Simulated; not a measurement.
# NbW (Cmmm): a series of runs

One crystal, NbW, is run at these levels: PBEsol; tasks: relaxation of cell and atoms.

Everything below comes from runs of the program. Logs are shortened: lines on timing, memory, paths and dates and some standing lists are left out, and cuts for length are marked.

### Step 1. Starting point

The structure is orthorhombic, space group Cmmm (No. 65). Conventional cell: a = 3.235 Å, b = 4.547 Å, c = 4.598 Å, α = 90.00°, β = 90.00°, γ = 90.00°. W (site symmetry mmm) has 4 W at 2.79 Å and 4 Nb at 2.81 Å as nearest neighbours. Nb (site symmetry mmm) is surrounded by 4 Nb at 2.79 Å and 4 W at 2.81 Å.

The cell comes from a database or a generator and needn't be the stable form of this composition.

### Step 2. Relaxation of cell and atoms, PBEsol, target pressure 10 GPa, at which the enthalpy is minimised

input.yaml

```yaml
crystal:
  lattice:
    - [1.61742925, -2.2736268592, 0.0]
    - [1.61742925, 2.2736268592, 0.0]
    - [0.0, 0.0, 4.5984946638]
  atoms:
    - { symbol: W, position: [0.5, 0.5, 0.5] }
    - { symbol: Nb, position: [0.0, 0.0, 0.0] }
hamiltonian:
  xc: pbesol
  pseudopotentials: { kind: paw }
kpoints:
  mp_grid: { grid: [10, 10, 6] }
scf:
  occupations: { method: fermi_dirac, width: 0.05 }
output:
  forces: true
  stress: true
  eigenvalues: true
relax:
  f_tol: 0.01
  max_steps: 40
  cell: { stress_tol: 0.05, p_target: 10.0 }
```

Potentials or basis: built-in PAW.

On the command line:

```bash
$ dft run input.yaml --threads 2 --pin off --max-ram 5632MiB --backend cpu --events-out ev --progress --plain --runs-dir out
```

Output:

```text
Warning: RAYON_NUM_THREADS=2 ignored (pool sized by the plan → 2); use --threads N
Engine: dft, aarch64-unknown-linux-gnu
Pseudopotentials: kind: paw
Pseudopotential: W, paw, valence charge 14, recommended cutoff 420 eV (normal), W.paw
Pseudopotential: Nb, paw, valence charge 13, recommended cutoff 420 eV (normal), Nb.paw
Functional definition: PBEsol
  exchange = pbesol_x
  correlation = pbesol_c
Crystal: 2 atoms, lattice volume = 33.821 Å³
Basis set: ecut = 420 eV, 649 PW (Γ), exchange–correlation on 40×40×64 points (8 copies of the dense FFT grid, shifted against one another)
Bands: 18, of which v1, the nominal top of the filled ones, is band 14 counted from 1 (13 counted from 0)
Symmetry: 8 space group operations
Space group: Cmmm (ITA 65), of the structure as read, at distance tolerance 3.2e-5 Å
k-points: 124 of 600
Non-local potential: W, projectors of the file, l = 0: 3, l = 1: 2, l = 2: 2, l = 3: 1
Non-local potential: Nb, projectors of the file, l = 0: 3, l = 1: 2, l = 2: 2, l = 3: 1
PAW form: soft (Blöchl's): semilocal exchange-correlation on the pseudo side does not see the compensation charge
PAW frozen core: W, regenerated for the run's functional, and the local potential with it (the file was generated under x = pbe(κ = 0.804, μ = 0.2195149727645171), c = pbe(β = 0.06672455060314922))
PAW frozen core: Nb, regenerated for the run's functional, and the local potential with it (the file was generated under x = pbe(κ = 0.804, μ = 0.2195149727645171), c = pbe(β = 0.06672455060314922))
PAW one-centre angular grid: W, 590 points (default); XC on 64 Gauss nodes
PAW one-centre angular grid: Nb, 590 points (default); XC on 64 Gauss nodes
Initial density: superposition of atomic densities (neutral atoms: chi_scale 0, normalization atom), corrected by the library's trained network
Initial wavefunctions: pseudopotential atomic-orbital guess
Functional: x = pbesol(κ = 0.804, μ = 0.12345679012345678), c = pbesol(β = 0.046)
SCF iter   1: F=—  HF=-14752.100565 eV  |F-HF|=—  |Δ(HF+E_count)|=         —  Δρ=3.59e-3  dr2=4.30e-3  ethr=1.77e-3  ⟨swp⟩=5.3  Hψ=9783  notcnv=0
preconditioner: auto → none  [metal: Δε(μ)=0.033 eV  Ē_g=5.183 eV  σ=0.050 eV  W_gap=0.16  n_scr=6 (ndim 8)  ℏωp=21.2 eV  f_vac=0.000  D(μ)=1.55/eV (n_scr^D=18)  sad-step TF]
SCF iter   2: F=—  HF=-14752.101126 eV  |F-HF|=—  |Δ(HF+E_count)|=   5.61e-4  Δρ=2.28e-3  dr2=2.46e-3  ethr=1.59e-5  ⟨swp⟩=1.7  Hψ=3660  notcnv=0
SCF iter   3: F=—  HF=-14752.100868 eV  |F-HF|=—  |Δ(HF+E_count)|=   2.58e-4  Δρ=3.38e-4  dr2=4.39e-5  ethr=9.10e-6  ⟨swp⟩=1.8  Hψ=2435  notcnv=0
SCF iter   4: F=—  HF=-14752.100850 eV  |F-HF|=—  |Δ(HF+E_count)|=   1.72e-5  Δρ=9.01e-5  dr2=2.91e-6  ethr=1.63e-7  ⟨swp⟩=2.1  Hψ=3577  notcnv=0
SCF iter   5: F=—  HF=-14752.100851 eV  |F-HF|=—  |Δ(HF+E_count)|=   1.52e-7  Δρ=2.70e-5  dr2=2.18e-7  ethr=1.08e-8  ⟨swp⟩=2.3  Hψ=3152  notcnv=0
SCF iter   6: F=-14752.100851 eV  HF=-14752.100851 eV  |F-HF|=3.79e-9  |Δ(HF+E_count)|=   6.06e-8  Δρ=5.55e-6  dr2=6.75e-9  ethr=3.70e-10  ⟨swp⟩=4.7  Hψ=7185  notcnv=0
SCF 1 converged in 6 iterations: F = -14752.100851 eV  dr2 = 6.75e-9
relax step   1: F+E_penalty+E_count = -14752.10085052 eV  Δ(F+E_penalty+E_count) = +0.000e0 eV  max|allowed force component| = 7.889e-31 eV/Å  Δτ_max = 0.0000 Å  P = -6.764 GPa  Ω = 33.821 Å³  (6 SCF iters, dr2 threshold 1.00e-7 eV, accepted)
Crystal: 2 atoms, lattice volume = 29.182 Å³
Basis set: ecut = 420 eV, 601 PW (Γ), exchange–correlation on 40×40×64 points (8 copies of the dense FFT grid, shifted against one another)
Initial density: handed on by an earlier stage of this run
Initial wavefunctions: those handed on with the density
iter 1 solved again at ethr=1.07e-4 eV; its pass at ethr=3.10e-3 eV (dr2=2.89e-2 eV) is discarded
SCF iter   1: F=—  HF=-14751.731774 eV  |F-HF|=—  |Δ(HF+E_count)|=         —  Δρ=7.64e-3  dr2=2.88e-2  ethr=1.07e-4  ⟨swp⟩=1.0  Hψ=13141  notcnv=0
preconditioner: auto → none  [metal: Δε(μ)=0.004 eV  Ē_g=6.023 eV  σ=0.050 eV  W_gap=0.02  n_scr=6 (ndim 8)  ℏωp=22.8 eV  f_vac=0.000  D(μ)=1.78/eV (n_scr^D=22)]
SCF iter   2: F=—  HF=-14751.730249 eV  |F-HF|=—  |Δ(HF+E_count)|=   1.53e-3  Δρ=2.86e-3  dr2=2.02e-3  ethr=1.07e-4  ⟨swp⟩=2.0  Hψ=2590  notcnv=0
SCF iter   3: F=—  HF=-14751.730653 eV  |F-HF|=—  |Δ(HF+E_count)|=   4.04e-4  Δρ=6.51e-4  dr2=5.96e-5  ethr=7.47e-6  ⟨swp⟩=1.6  Hψ=2442  notcnv=0
SCF iter   4: F=—  HF=-14751.730693 eV  |F-HF|=—  |Δ(HF+E_count)|=   3.98e-5  Δρ=9.89e-5  dr2=1.59e-6  ethr=2.21e-7  ⟨swp⟩=2.2  Hψ=3504  notcnv=0
iter 5 did not close the SCF: its close was put off for the readings that it lacked (scf_convergence_deferred on its scf_iter line)
[... 63 lines left out ...]
preconditioner: auto → none  [metal: Δε(μ)=0.012 eV  Ē_g=5.552 eV  σ=0.050 eV  W_gap=0.06  n_scr=6 (ndim 8)  ℏωp=21.9 eV  f_vac=0.000  D(μ)=1.53/eV (n_scr^D=18)]
SCF iter   2: F=—  HF=-14752.085956 eV  |F-HF|=—  |Δ(HF+E_count)|=   5.48e-6  Δρ=1.32e-5  dr2=4.74e-8  ethr=3.56e-9  ⟨swp⟩=1.3  Hψ=2291  notcnv=0
iter 3 did not close the SCF: its close was put off for the readings that it lacked (scf_convergence_deferred on its scf_iter line)
SCF iter   3: F=-14752.085956 eV  HF=-14752.085956 eV  |F-HF|=4.67e-9  |Δ(HF+E_count)|=   1.15e-8  Δρ=4.09e-6  dr2=6.22e-9  ethr=1.76e-10  ⟨swp⟩=1.9  Hψ=2523  notcnv=0
iter 4 did not close the SCF: its close was put off for the readings that it lacked (scf_convergence_deferred on its scf_iter line)
SCF iter   4: F=-14752.085956 eV  HF=-14752.085956 eV  |F-HF|=5.46e-11  |Δ(HF+E_count)|=  7.39e-10  Δρ=7.02e-7  dr2=1.09e-10  ethr=2.31e-11  ⟨swp⟩=1.9  Hψ=2585  notcnv=0
iter 5 did not close the SCF: its close was put off for the readings that it lacked (scf_convergence_deferred on its scf_iter line)
SCF iter   5: F=-14752.085956 eV  HF=-14752.085956 eV  |F-HF|=0.00e0  |Δ(HF+E_count)|=  3.27e-11  Δρ=1.13e-7  dr2=1.99e-12  ethr=1.00e-12  ⟨swp⟩=2.2  Hψ=3055  notcnv=0
SCF iter   6: F=-14752.085956 eV  HF=-14752.085956 eV  |F-HF|=1.27e-11  |Δ(HF+E_count)|=  7.28e-12  Δρ=2.69e-8  dr2=3.92e-13  ethr=1.00e-12  ⟨swp⟩=1.2  Hψ=5011  notcnv=0
SCF 7 converged in 6 iterations: F = -14752.085956 eV  dr2 = 3.92e-13
relax step   7: F+E_penalty+E_count = -14752.08595564 eV  Δ(F+E_penalty+E_count) = -2.416e-4 eV  max|allowed force component| = 3.057e-30 eV/Å  Δτ_max = 0.0000 Å  P = +10.000 GPa  Ω = 31.668 Å³  energy of the carried Pulay correction = +5.056e-4 eV  (6 SCF iters, dr2 threshold 7.18e-9 eV, accepted)
Initial wavefunctions: pseudopotential atomic-orbital guess (no wavefunctions were taken with the density)
iter 1 solved again at ethr=1.19e-8 eV; its pass at ethr=3.10e-3 eV (dr2=3.20e-6 eV) is discarded
SCF iter   1: F=—  HF=-14752.085453 eV  |F-HF|=—  |Δ(HF+E_count)|=         —  Δρ=1.27e-4  dr2=6.89e-7  ethr=1.19e-8  ⟨swp⟩=3.9  Hψ=16677  notcnv=0
SCF iter   2: F=—  HF=-14752.085448 eV  |F-HF|=—  |Δ(HF+E_count)|=   5.44e-6  Δρ=6.19e-5  dr2=1.49e-7  ethr=2.55e-9  ⟨swp⟩=1.1  Hψ=2290  notcnv=0
SCF iter   3: F=—  HF=-14752.085448 eV  |F-HF|=—  |Δ(HF+E_count)|=   4.90e-8  Δρ=3.82e-6  dr2=1.35e-9  ethr=5.51e-10  ⟨swp⟩=2.8  Hψ=3890  notcnv=0
SCF iter   4: F=—  HF=-14752.085448 eV  |F-HF|=—  |Δ(HF+E_count)|=  2.86e-10  Δρ=8.49e-7  dr2=1.01e-10  ethr=5.00e-12  ⟨swp⟩=2.8  Hψ=3833  notcnv=0
iter 5 did not close the SCF: its close was put off for the readings that it lacked (scf_convergence_deferred on its scf_iter line)
SCF iter   5: F=-14752.085448 eV  HF=-14752.085448 eV  |F-HF|=3.64e-12  |Δ(HF+E_count)|=  3.64e-12  Δρ=1.07e-7  dr2=3.12e-12  ethr=1.00e-12  ⟨swp⟩=1.0  Hψ=2232  notcnv=0
SCF iter   6: F=-14752.085448 eV  HF=-14752.085448 eV  |F-HF|=3.64e-12  |Δ(HF+E_count)|=  1.82e-12  Δρ=1.88e-8  dr2=8.67e-14  ethr=1.00e-12  ⟨swp⟩=4.0  Hψ=8756  notcnv=0
SCF 8 converged in 6 iterations: F = -14752.085448 eV  dr2 = 8.67e-14
relax step   8: F+E_penalty+E_count = -14752.08544775 eV  Δ(F+E_penalty+E_count) = +5.079e-4 eV  max|allowed force component| = 0.000e0 eV/Å  Δτ_max = 0.0000 Å  P = +10.000 GPa  Ω = 31.668 Å³  stress off target by 1.96e-3 GPa  SCF on the basis re-selected at this cell (its energy is not comparable with the rows above)  (6 SCF iters)
basis re-selected at this cell: Δ(F+E_penalty+E_count) = +5.079e-4 eV, ΔP = -0.000 GPa vs the last step (what re-selecting the basis moved, of the pressure what is left beyond the Pulay correction that the steps carried, after the strain that the cell walked since its last selection, with what the two solves' SCF thresholds leave and, on support functions, any second-order correction that the steps lacked; it is no measure of the basis error at this ecutwfc). This SCF's stress stands 1.96e-3 GPa from its target on what of the cell is left free (relax.cell.stress_tol is 5.00e-2 GPa) and its largest allowed force component is 0.00e0 eV/Å (relax.f_tol is 1.00e-2 eV/Å): within both
SCF converged after 6 iterations
Free energy (F): -14752.085448 eV
Harris-Foulkes:  -14752.085448 eV  (|F-HF|=3.64e-12)
Internal energy: -14752.073166 eV  (E = F + TS)
E sigma→0 (E₀):  -14752.079307 eV
Entropy (-TS):   -0.012282 eV (-6.141 meV/atom)
Fermi energy:    21.153419 eV
--- Per-component energies (eV) ---
  E_band       = -115.438757
  E_kinetic    = 850.761323
  E_local      = -1223.599742  (includes V_loc(G=0)·N_el)
  E_nonlocal   = 125.625067
  E_hartree    = 411.085349
  E_xc         = -441.673550
  E_vxc        = -453.784860  (∫ρ·V_xc dr)
  E_paw        = -11454.297945  (= ΣΔE_a)
  E_vpaw       = -236.611185  (= ΣTr[D̂ρ^β])
  E_aug_tail   = -0.000056  (compensation charges beyond the density's cutoff)
  E_ewald      = -3020.384114
  E_core_change = 0.410501  (= ΣΔE_core)
  E_smearing   = -0.012282  (= −TS)
  E_closure    = 0.000000  (closes the sum)
  Σ components = -14752.085448   (vs F -14752.085448, Δ=0.00e0)
--- Forces (eV/Å), atoms counted from 1 ---
  atom   1  W      0.00000000     0.00000000     0.00000000
  atom   2  Nb     0.00000000     0.00000000     0.00000000
  max |Σ_I F_I| component: 0.00e0 eV/Å
--- Stress (GPa, compression-positive) ---
        9.999727       0.000000       0.000000
        0.000000      10.001952       0.000000
        0.000000       0.000000       9.998039
  P = ⅓ Tr σ = 9.9999 GPa (99.999 kbar)
--- Band table (eV; the first three rows and the last of 124) ---
  k-point 0: bands = ["-52.1074", "-32.8716", "-16.5113", "-16.0073", "-15.7675", "-8.9828", "-8.3394", "-8.0580", "13.2820", "16.3741", "18.5475", "20.9880", "21.0134", "21.0364", "23.2715", "24.1290", "24.2964", "24.7651"]
  k-point 1: bands = ["-52.1073", "-32.8727", "-16.4943", "-16.0063", "-15.7675", "-9.0196", "-8.3436", "-8.0579", "13.5834", "16.4916", "18.6609", "20.8230", "20.9275", "21.3558", "22.4059", "23.9538", "24.2847", "24.7024"]
  k-point 2: bands = ["-52.1073", "-32.8750", "-16.4599", "-16.0041", "-15.7674", "-9.0932", "-8.3518", "-8.0577", "14.3227", "16.7218", "18.9649", "20.3711", "20.6155", "21.0799", "22.2804", "23.5734", "24.2701", "24.4328"]
  k-point 123: bands = ["-51.9843", "-32.5194", "-16.9015", "-16.4732", "-16.2417", "-9.7622", "-9.0504", "-8.7675", "17.0348", "17.6554", "18.4213", "18.6496", "21.2538", "21.8324", "21.9762", "23.0125", "27.5591", "28.1794"]
--- Relaxed structure (7 steps of the walk, 6 accepted, 1 SCFs on fresh bases) ---
  F+E_penalty+E_count = -14752.08544775 eV   max|allowed force component| = 0.000e0 eV/Å   (the final SCF, on the basis selected at the relaxed cell)
  cell:  # Å, volume = 31.6676 Å³
    - [1.5806431965108865, -2.230606423110247, 0.0]
    - [1.5806431965108865, 2.230606423110247, 0.0]
    - [0.0, 0.0, 4.490848796160915]
  atoms:
    - { symbol: W, position: [0.5, 0.5, 0.5] }
    - { symbol: Nb, position: [0.0, 0.0, 0.0] }
```

Wall time 17 s (2 threads of Arm Neoverse V2, shared host); peak memory 0.37 GiB.

What came out:

- Free energy: -14752.0854 eV
- Relaxed volume: 15.83 Å³/atom
- Relaxed cell: a = 2.734 Å, b = 2.734 Å, c = 4.491 Å, α = 90.00°, β = 90.00°, γ = 109.36°
- Space group after relaxing (to 0.05 Å): Cmmm (No. 65)
- Energy change on relaxing (the enthalpy is what falls): +7.7 meV/atom
- Ionic steps: 7
- Pressure after relaxing: 10.0 GPa
- Band gap on the k mesh: none (metal or under the smearing width)

The path:
```tsv
step	energy change (eV)	largest force (eV/Å)	volume (Å³)
1	0.0000	0.0000	33.82
2	0.0022	0.0000	31.90
3	0.0146	0.0000	31.67
4	0.0151	0.0000	31.66
5	0.0151	0.0000	31.66
6	0.0149	0.0000	31.67
7	0.0154	0.0000	31.67
```

Final structure:
```yaml
crystal:
  lattice:
    - [1.58064, -2.23061, 0.00000]
    - [1.58064, 2.23061, 0.00000]
    - [0.00000, 0.00000, 4.49085]
  atoms:
    - { symbol: W, position: [0.50000, 0.50000, 0.50000] }
    - { symbol: Nb, position: [0.00000, 0.00000, 0.00000] }
```

Levels at points of the mesh, in eV from the Fermi level:
| k point | band 12 | band 13 | band 14 | band 15 | band 16 | band 17 |
| --- | --- | --- | --- | --- | --- | --- |
| (0.00, 0.00, 0.00) | -0.17 | -0.14 | -0.12 | 2.12 | 2.98 | 3.14 |
| (0.00, 0.00, -0.50) | -1.11 | -0.97 | -0.51 | 2.29 | 2.33 | 2.99 |
| (0.00, -0.50, 0.00) | -2.03 | -0.98 | -0.91 | 2.53 | 3.26 | 3.78 |
| (0.00, -0.50, -0.50) | -2.32 | 1.73 | 2.60 | 3.20 | 3.21 | 4.08 |
| (-0.50, -0.50, 0.00) | -2.52 | 2.15 | 3.21 | 4.13 | 6.13 | 6.17 |
| (-0.50, -0.50, -0.50) | -2.50 | 0.10 | 0.68 | 0.82 | 1.86 | 6.41 |

Caveat: the plane-wave basis is chosen anew once the cell has moved, so the energies of steps on either side of that aren't comparable; the PAW data sets come from PBE, with cores solved anew for the run's functional, which leaves a small shift of forces and pressure.

### Step 3. Relaxation of cell and atoms, PBEsol, target pressure 20 GPa, at which the enthalpy is minimised

input.yaml: that of step 2 with these lines changed.

```diff
@@ -19,2 +19,6 @@
   eigenvalues: true
+  write_density: true
+  write_potential: true
+  elf: true
+  volumetric_format: npy
 relax:
@@ -22,2 +26,2 @@
   max_steps: 40
-  cell: { stress_tol: 0.05, p_target: 10.0 }
+  cell: { stress_tol: 0.05, p_target: 20.0 }
```

Potentials or basis: built-in PAW.

On the command line:

```bash
$ dft run input.yaml --threads 2 --pin off --max-ram 5632MiB --backend cpu --events-out ev --progress --plain --runs-dir out
```

It took 18 s on 2 threads of Arm Neoverse V2, shared host; peak memory 0.37 GiB.

The run converged. Its results:

```
Free energy                                            : -14751.9915 eV
Relaxed volume                                         : 15.33 Å³/atom
Relaxed cell                                           : a = 2.706 Å, b = 2.706 Å, c = 4.439 Å, α = 90.00°, β = 90.00°, γ = 109.41°
Space group after relaxing (to 0.05 Å)                 : Cmmm (No. 65)
Energy change on relaxing (the enthalpy is what falls) : +54.7 meV/atom
Ionic steps                                            : 8
Pressure after relaxing                                : 20.0 GPa
Band gap on the k mesh                                 : none (metal or under the smearing width)
```

The path:
| step | energy change (eV) | largest force (eV/Å) | volume (Å³) |
| --- | --- | --- | --- |
| 1 | 0.0000 | 0.0000 | 33.82 |
| 2 | 0.3761 | 0.0000 | 29.16 |
| 3 | 0.0852 | 0.0000 | 30.86 |
| 4 | 0.1059 | 0.0000 | 30.68 |
| 5 | 0.1110 | 0.0000 | 30.64 |
| 6 | 0.1094 | 0.0000 | 30.65 |
| 7 | 0.1086 | 0.0000 | 30.66 |
| 8 | 0.1093 | 0.0000 | 30.66 |

Final structure:
```
W Nb
1.0
     1.56351   -2.20851    0.00000
     1.56351    2.20851    0.00000
     0.00000    0.00000    4.43895
W Nb
1 1
Direct
  0.50000 0.50000 0.50000
  0.00000 0.00000 0.00000
```

Levels at points of the mesh, in eV from the Fermi level:
```tsv
k point	band 11	band 12	band 13	band 14	band 15	band 16	band 17	band 18
(0.00, 0.00, 0.00)	-2.77	-0.24	-0.20	-0.20	2.28	3.04	3.21	3.68
(0.00, 0.00, -0.50)	-2.07	-1.22	-1.03	-0.56	2.33	2.35	3.04	3.10
(0.00, -0.50, 0.00)	-2.44	-2.16	-1.00	-0.94	2.57	3.30	3.91	4.81
(0.00, -0.50, -0.50)	-2.91	-2.49	1.86	2.77	3.29	3.30	4.20	4.55
(-0.50, -0.50, 0.00)	-5.02	-2.69	2.28	3.31	4.26	6.37	6.37	6.43
(-0.50, -0.50, -0.50)	-2.88	-2.65	0.06	0.64	0.82	1.87	6.64	7.25
```

Caveat: the plane-wave basis is chosen anew once the cell has moved, so the energies of steps on either side of that aren't comparable; the PAW data sets come from PBE, with cores solved anew for the run's functional, which leaves a small shift of forces and pressure. The run has no spin-orbit coupling, so splittings on W are missing.

### Step 4. Relaxation of cell and atoms, PBEsol, target pressure 30 GPa, at which the enthalpy is minimised

input.yaml: that of step 3 with these lines changed.

```diff
@@ -19,6 +19,2 @@
   eigenvalues: true
-  write_density: true
-  write_potential: true
-  elf: true
-  volumetric_format: npy
 relax:
@@ -26,2 +22,2 @@
   max_steps: 40
-  cell: { stress_tol: 0.05, p_target: 20.0 }
+  cell: { stress_tol: 0.05, p_target: 30.0 }
```

On the command line:

```bash
$ dft run input.yaml --threads 2 --pin off --max-ram 5632MiB --backend cpu --events-out ev --progress --plain --runs-dir out
```

It took 15 s on 2 threads of Arm Neoverse V2, shared host; peak memory 0.37 GiB.

It converged, with:

| Item | Value |
| --- | --- |
| Free energy | -14751.8545 eV |
| Relaxed volume | 14.89 Å³/atom |
| Relaxed cell | a = 2.680 Å, b = 2.680 Å, c = 4.396 Å, α = 90.00°, β = 90.00°, γ = 109.48° |
| Space group after relaxing (to 0.05 Å) | Cmmm (No. 65) |
| Energy change on relaxing (the enthalpy is what falls) | +123.2 meV/atom |
| Ionic steps | 7 |
| Pressure after relaxing | 30.0 GPa |
| Band gap on the k mesh | none (metal or under the smearing width) |

Step by step:
```csv
step,energy change (eV),largest force (eV/Å),volume (Å³)
1,0.0000,0.0000,33.82
2,0.3822,0.0000,29.13
3,0.2258,0.0000,29.88
4,0.2415,0.0000,29.80
5,0.2467,0.0000,29.77
6,0.2454,0.0000,29.77
7,0.2464,0.0000,29.77
```

Final structure:
```
W Nb
1.0
     1.54727   -2.18868    0.00000
     1.54727    2.18868    0.00000
     0.00000    0.00000    4.39598
W Nb
1 1
Direct
  0.50000 0.50000 0.50000
  0.00000 0.00000 0.00000
```

Levels at points of the mesh, in eV from the Fermi level:
```csv
k point,band 12,band 13,band 14,band 15,band 16,band 17
"(0.00, 0.00, 0.00)",-0.31,-0.26,-0.25,2.43,3.09,3.27
"(0.00, 0.00, -0.50)",-1.32,-1.08,-0.62,2.37,2.38,3.09
"(0.00, -0.50, 0.00)",-2.27,-1.00,-0.97,2.61,3.34,4.04
"(0.00, -0.50, -0.50)",-2.65,1.99,2.94,3.38,3.39,4.30
"(-0.50, -0.50, 0.00)",-2.84,2.41,3.37,4.36,6.57,6.57
"(-0.50, -0.50, -0.50)",-2.79,0.03,0.61,0.81,1.88,6.86
```

Caveat: the plane-wave basis is chosen anew once the cell has moved, so the energies of steps on either side of that aren't comparable; the PAW data sets come from PBE, with cores solved anew for the run's functional, which leaves a small shift of forces and pressure. The run has no spin-orbit coupling, so splittings on W are missing.

### Step 5. The runs side by side

```tsv
cell	target pressure (GPa)	gap on the mesh (eV)	pressure (GPa)
relaxed to 10 GPa	10	none	10.0
relaxed to 20 GPa	20	none	20.0
relaxed to 30 GPa	30	none	30.0
```

Alike in all rows: task relaxation of cell and atoms; level PBEsol; potentials or basis built-in PAW; no spin polarisation; k mesh 10 × 10 × 6; cutoff (eV) 420; smearing fermi-dirac 0.05 eV.

Caveats: the plane-wave basis is chosen anew once the cell has moved, so the energies of steps on either side of that aren't comparable; the PAW data sets come from PBE, with cores solved anew for the run's functional, which leaves a small shift of forces and pressure.

Absolute energies hang on the potentials; compare differences alone.
